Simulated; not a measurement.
The system is KNi2S2.

```xyz
5
Lattice="-1.8955 1.8955 6.4145 1.8955 -1.8955 6.4145 1.8955 1.8955 -6.4145" Properties=species:S:1:pos:R:3 pbc="T T T"
Ni    1.8955    0.0000    3.2073
Ni    0.0000    1.8955    3.2073
K     0.0000    0.0000    0.0000
S     0.0000    0.0000    8.2106
S     0.0000    0.0000    4.6184
```

Base run:

* Program: an electronic-structure code
* Functional: r2SCAN
* Potentials or basis: built-in PAW
* Cutoff: 500 eV (not typed: the program's choice for these potentials)
* k mesh: 10 × 10 × 10
* Occupations: fermi-dirac, width 0.05 eV
* Spin: collinear spin, ferromagnetic start
* Starting moments: [1.0, 1.0, 0.0, 0.0, 0.0] μB

Its results: band gap on the k mesh none (metal or under the smearing width); pressure -4.4 GPa; net moment 2.99 μB per cell; site moments Ni +1.17; K +0.01; S +0.26 μB; largest force 1.331 eV/Å.

Question: The run is repeated on the same cell with these changes: functional from r2SCAN to PBE; cutoff from 500 eV (not typed: the program's choice for these potentials) to 420 eV (not typed: the program's choice for these potentials); occupations from fermi-dirac, width 0.05 eV to gaussian, width 0.012 eV. What comes out?

Answer: Band gap on the k mesh none (metal or under the smearing width); pressure -3.2 GPa; net moment 2.58 μB per cell; site moments Ni +1.00; K +0.01; S +0.21 μB; largest force 1.194 eV/Å.

Caveats: forces of over 1 eV/Å show positions far from the minimum, so gaps and moduli don't describe the material at rest; the magnetic or orbital state may not be the lowest (some runs); the PAW data sets come from PBE, with cores solved anew for the run's functional, which leaves a small shift of forces and pressure (some runs).

Wall-clock times with 5 atoms in the input: PBE single point, 14 s; r2SCAN band structure, 56 s. They ran on 2 threads of Intel Xeon 6975P-C (Granite Rapids). Launch command: `dft run input.yaml --threads 2 --pin off --max-ram 5632MiB --backend cpu --events-out ev --progress --plain --runs-dir out`. The times give a sense of scale, and aren't a controlled comparison. The hosts were shared, and the program was a development build.
